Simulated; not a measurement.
# MoN2 (C2/m): band structure with PBE

Aim: the band structure of MoN2 with PBE.

All numbers are computed with an electronic-structure code; they aren't measurements. Logs are shortened: lines on timing, memory, paths and dates and some standing lists are left out, and cuts for length are marked.

## 1. Starting point

It takes space group C2/m (No. 12, monoclinic). Conventional cell: a = 10.729 Å, b = 3.738 Å, c = 4.185 Å, α = 90.00°, β = 112.27°, γ = 90.00°. Around Mo (site symmetry m) lie 4 N at 1.84 to 2.01 Å. N (site symmetry m) has 2 Mo at 1.84 to 2.01 Å as nearest neighbours. Around N (site symmetry m) lie 3 Mo at 1.97 to 2.16 Å.

The cell comes from a database or a generator and needn't be the stable form of this composition.

## 2. Band structure, PBE

The input, input.yaml:

```yaml
crystal:
  lattice:
    - [5.364707, -1.869004, 0.0]
    - [5.364707, 1.869004, 0.0]
    - [-1.585762, 0.0, 3.873205]
  atoms:
    - { symbol: Mo, position: [0.616846, 0.616846, 0.307843] }
    - { symbol: Mo, position: [0.383154, 0.383154, 0.692157] }
    - { symbol: "N", position: [0.584995, 0.584995, 0.844912] }
    - { symbol: "N", position: [0.415005, 0.415005, 0.155088] }
    - { symbol: "N", position: [0.833405, 0.833405, 0.55653] }
    - { symbol: "N", position: [0.166595, 0.166595, 0.44347] }
hamiltonian:
  xc: pbe
  pseudopotentials: { kind: paw }
kpoints:
  mp_grid: { grid: [8, 8, 7] }
  band_path:
    path:
      - [[0.0, 0.5, 0.0], [0.0, 0.0, 0.0], [0.0, 0.0, -0.5]]
      - [[0.0, 0.5, -0.5], [0.0, 0.0, 0.0], [-0.5, -0.5, 0.5]]
      - [[-0.5, 0.0, 0.5], [0.0, 0.0, 0.0], [-0.5, -0.5, 0.0]]
      - [[-0.5, 0.0, 0.0], [0.0, 0.0, 0.0]]
    npoints: 14
scf:
  occupations: { method: fermi_dirac, width: 0.05 }
  n_extra_bands: 15
output:
  forces: true
  stress: true
  eigenvalues: true
  fatbands: false
  write_density: true
  write_potential: true
  elf: true
  volumetric_format: npy
```

Potentials or basis: built-in PAW.

The run is started by

```
dft run input.yaml --threads 2 --pin off --max-ram 5632MiB --backend cpu --events-out ev --progress --plain --runs-dir out
```

The program printed:

```text
Warning: RAYON_NUM_THREADS=2 ignored (pool sized by the plan → 2); use --threads N
scf.n_extra_bands = 15 over 24 filled bands (N_el = 48.0): the run solves 39 bands
Engine: dft, x86_64-unknown-linux-gnu
Pseudopotentials: kind: paw
Pseudopotential: Mo, paw, valence charge 14, recommended cutoff 420 eV (normal), Mo.paw
Pseudopotential: N, paw, valence charge 5, recommended cutoff 420 eV (normal), N.paw
Functional definition: PBE
  parameter kappa = 0.804
  parameter beta = 0.06672455060314922
  exchange = pbe_x(kappa = kappa, mu = beta*pi^2/3)
  correlation = pbe_c(beta = beta)
Crystal: 6 atoms, lattice volume = 77.671 Å³
Basis set: ecut = 420 eV, 1515 PW (Γ), exchange–correlation on 80×80×60 points (8 copies of the dense FFT grid, shifted against one another)
Bands: 39, of which v1, the nominal top of the filled ones, is band 24 counted from 1 (23 counted from 0)
Symmetry: 4 space group operations
Space group: C2/m (ITA 12), of the structure as read, at distance tolerance 4.3e-5 Å
k-points: 129 of 448
Non-local potential: Mo, projectors of the file, l = 0: 3, l = 1: 2, l = 2: 2, l = 3: 1
Non-local potential: N, projectors of the file, l = 0: 2, l = 1: 2, l = 2: 1
PAW form: soft (Blöchl's): semilocal exchange-correlation on the pseudo side does not see the compensation charge
PAW one-centre angular grid: Mo, 590 points (default); XC on 64 Gauss nodes
PAW one-centre angular grid: N, 110 points (default); XC on 64 Gauss nodes
Initial density: superposition of atomic densities (neutral atoms: chi_scale 0, normalization atom), corrected by the library's trained network
Initial wavefunctions: pseudopotential atomic-orbital guess
Functional: x = pbe(κ = 0.804, μ = 0.2195149727645171), c = pbe(β = 0.06672455060314922)
SCF iter   1: F=—  HF=-11447.541159 eV  |F-HF|=—  |Δ(HF+E_count)|=         —  Δρ=1.62e-2  dr2=2.26e-1  ethr=1.77e-3  ⟨swp⟩=6.2  Hψ=21333  notcnv=0  defer=352
preconditioner: auto → LDOS  [metal: Δε(μ)=0.002 eV  Ē_g=12.255 eV  σ=0.050 eV  W_gap=0.01  n_scr=18 (ndim 8)  ℏωp=23.8 eV  f_vac=0.065  D(μ)=1.17/eV (n_scr^D=6)  β→1.0]
SCF iter   2: F=—  HF=-11447.637641 eV  |F-HF|=—  |Δ(HF+E_count)|=   9.65e-2  Δρ=3.00e-2  dr2=9.49e-1  ethr=4.71e-4  ⟨swp⟩=2.2  Hψ=9321  notcnv=0  defer=719  recentre
SCF iter   3: F=—  HF=-11447.514900 eV  |F-HF|=—  |Δ(HF+E_count)|=   1.23e-1  Δρ=5.94e-3  dr2=3.03e-2  ethr=4.71e-4  ⟨swp⟩=2.0  Hψ=7504  notcnv=0  defer=719
SCF iter   4: F=—  HF=-11447.511914 eV  |F-HF|=—  |Δ(HF+E_count)|=   2.99e-3  Δρ=5.16e-4  dr2=1.06e-4  ethr=6.31e-5  ⟨swp⟩=1.2  Hψ=5190  notcnv=0  defer=705
SCF iter   5: F=—  HF=-11447.511957 eV  |F-HF|=—  |Δ(HF+E_count)|=   4.30e-5  Δρ=1.09e-4  dr2=7.95e-6  ethr=2.20e-7  ⟨swp⟩=2.0  Hψ=6254  notcnv=0  defer=705
SCF iter   6: F=—  HF=-11447.511925 eV  |F-HF|=—  |Δ(HF+E_count)|=   3.26e-5  Δρ=2.06e-5  dr2=4.20e-7  ethr=1.66e-8  ⟨swp⟩=2.3  Hψ=6551  notcnv=0  defer=705
SCF iter   7: F=-11447.511925 eV  HF=-11447.511925 eV  |F-HF|=2.48e-8  |Δ(HF+E_count)|=   2.57e-8  Δρ=6.58e-6  dr2=3.82e-8  ethr=2.08e-10  ⟨swp⟩=14.6  Hψ=33623  notcnv=0
SCF 1 converged in 7 iterations: F = -11447.511925 eV  dr2 = 3.82e-8
NSCF: frozen V_eff on 102 k-points
SCF converged after 7 iterations
Free energy (F): -11447.511925 eV
Harris-Foulkes:  -11447.511925 eV  (|F-HF|=2.48e-8)
Internal energy: -11447.501115 eV  (E = F + TS)
E sigma→0 (E₀):  -11447.506520 eV
Entropy (-TS):   -0.010810 eV (-1.802 meV/atom)
Fermi energy:    9.937546 eV
--- Per-component energies (eV) ---
  E_band       = -390.743103
  E_kinetic    = 1388.425695
  E_local      = -3585.103952  (includes V_loc(G=0)·N_el)
  E_nonlocal   = 464.000721
  E_hartree    = 1228.449259
  E_xc         = -601.852023
  E_vxc        = -755.920768  (∫ρ·V_xc dr)
  E_paw        = -6907.450324  (= ΣΔE_a)
  E_vpaw       = -359.049129  (= ΣTr[D̂ρ^β])
  E_aug_tail   = 0.000453  (compensation charges beyond the density's cutoff)
  E_ewald      = -3433.970944
  E_smearing   = -0.010810  (= −TS)
  E_closure    = -0.000000  (closes the sum)
  Σ components = -11447.511925   (vs F -11447.511925, Δ=0.00e0)
--- Forces (eV/Å), atoms counted from 1 ---
  atom   1  Mo     0.12008052     0.00000000    -0.17748981
  atom   2  Mo    -0.12008052     0.00000000     0.17748981
  atom   3  N     -0.32026901     0.00000000     0.27058352
  atom   4  N      0.32026901     0.00000000    -0.27058352
  atom   5  N     -0.09634818     0.00000000     0.24220045
  atom   6  N      0.09634818     0.00000000    -0.24220045
  max |Σ_I F_I| component: 6.94e-17 eV/Å
--- Stress (GPa, compression-positive) ---
       -3.605423       0.000000      -0.127312
        0.000000      -3.890460       0.000000
       -0.127311       0.000000      -4.534821
  P = ⅓ Tr σ = -4.0102 GPa (-40.102 kbar)
--- Band table (eV; the first three rows and the last of 129) ---
  k-point 0: bands = ["-52.0149", "-51.9536", "-26.5213", "-26.1022", "-26.0450", "-25.9978", "-25.9828", "-25.9196", "-5.0603", "-3.9830", "-3.5253", "-3.1564", "4.1461", "4.9661", "5.5275", "5.9175", "6.3804", "6.6737", "7.3559", "7.8870", "8.3149", "8.4013", "9.2282", "9.2471", "9.9860", "11.5308", "11.7910", "12.3736", "13.8083", "14.1748", "14.2003", "14.8991", "15.5482", "15.9700", "17.2132", "20.4156", "20.9598", "23.3985", "24.4549"]
  k-point 1: bands = ["-52.0124", "-51.9560", "-26.5072", "-26.1118", "-26.0458", "-26.0106", "-25.9695", "-25.9313", "-4.9538", "-3.8982", "-3.4971", "-3.1541", "4.1628", "4.7984", "5.1475", "5.8270", "6.5905", "6.6325", "7.2534", "7.2903", "8.1845", "8.8738", "9.1489", "9.3655", "9.8453", "11.1977", "11.8304", "12.4791", "14.0393", "14.3411", "14.4670", "14.9214", "16.0370", "16.3061", "17.3937", "20.2640", "21.2699", "22.9933", "24.1059"]
  k-point 2: bands = ["-52.0059", "-51.9624", "-26.4722", "-26.1308", "-26.0552", "-26.0247", "-25.9559", "-25.9542", "-4.7050", "-3.7104", "-3.4126", "-3.1451", "4.0642", "4.5284", "4.8061", "5.6575", "5.6821", "6.6424", "6.8811", "7.2350", "8.1604", "8.8626", "9.2654", "9.4064", "10.1145", "10.6771", "12.3477", "12.6043", "13.8877", "14.5317", "14.5378", "16.0111", "16.7108", "16.8817", "17.9948", "20.2291", "21.2447", "22.9360", "23.5047"]
  k-point 128: bands = ["-52.0110", "-51.9570", "-26.5308", "-26.1596", "-26.0047", "-25.9983", "-25.9737", "-25.9337", "-4.4384", "-3.5287", "-3.3963", "-3.2122", "4.1464", "4.5104", "4.8045", "4.9637", "5.3655", "5.8366", "6.8218", "6.8363", "8.6332", "8.8720", "9.0188", "9.5079", "10.0790", "11.2048", "12.4877", "12.8323", "14.0098", "14.4766", "15.2124", "15.9025", "16.8689", "17.6409", "18.8067", "19.7792", "21.1285", "22.8169", "24.3734"]
```

Run time: 16 s. Hardware: 2 threads of Intel Xeon Platinum 8375C at 2.90GHz (Ice Lake), shared host; peak memory 0.59 GiB.

What came out:

```
Free energy            : -11447.5119 eV
Pressure               : -4.0 GPa
Largest force          : 0.419 eV/Å
Band gap on the k mesh : none (metal or under the smearing width)
```

Forces on the atoms (eV/Å):
```
Mo   0.120  0.000 -0.177
Mo  -0.120  0.000  0.177
N   -0.320  0.000  0.271
N    0.320  0.000 -0.271
N   -0.096  0.000  0.242
N    0.096  0.000 -0.242
```

Stress tensor (GPa, compression positive):
```
-3.61  0.00 -0.13
 0.00 -3.89  0.00
-0.13  0.00 -4.53
```

Levels at the corners of the path, in eV from the Fermi level:
```tsv
point	band 20	band 21	band 22	band 23	band 24	band 25	band 26	band 27	band 28	band 29
X	-3.14	-2.15	-1.42	-1.08	-1.03	1.14	1.36	1.78	2.05	3.62
Γ	-2.05	-1.62	-1.54	-0.71	-0.69	0.05	1.59	1.85	2.44	3.87
Y	-2.27	-1.93	-1.73	-0.77	-0.31	0.63	0.83	2.76	2.84	3.88
L	-3.58	-3.20	-2.42	-0.58	0.03	1.14	1.61	1.68	2.98	3.66
Γ	-2.05	-1.62	-1.54	-0.71	-0.69	0.05	1.59	1.85	2.44	3.87
Z	-3.07	-1.34	-0.98	-0.96	-0.39	0.16	1.26	2.58	2.97	4.11
N	-3.58	-3.20	-2.42	-0.58	0.03	1.14	1.61	1.68	2.98	3.66
Γ	-2.05	-1.62	-1.54	-0.71	-0.69	0.05	1.59	1.85	2.44	3.87
M	-2.27	-1.88	-1.31	-1.11	-0.53	-0.36	1.61	2.11	2.39	3.85
R	-3.14	-2.15	-1.42	-1.08	-1.03	1.14	1.36	1.78	2.05	3.62
Γ	-2.05	-1.62	-1.54	-0.71	-0.69	0.05	1.59	1.85	2.44	3.87
```

Caveat: the pressure holds a Pulay correction of +0.5 GPa for the finite cutoff.
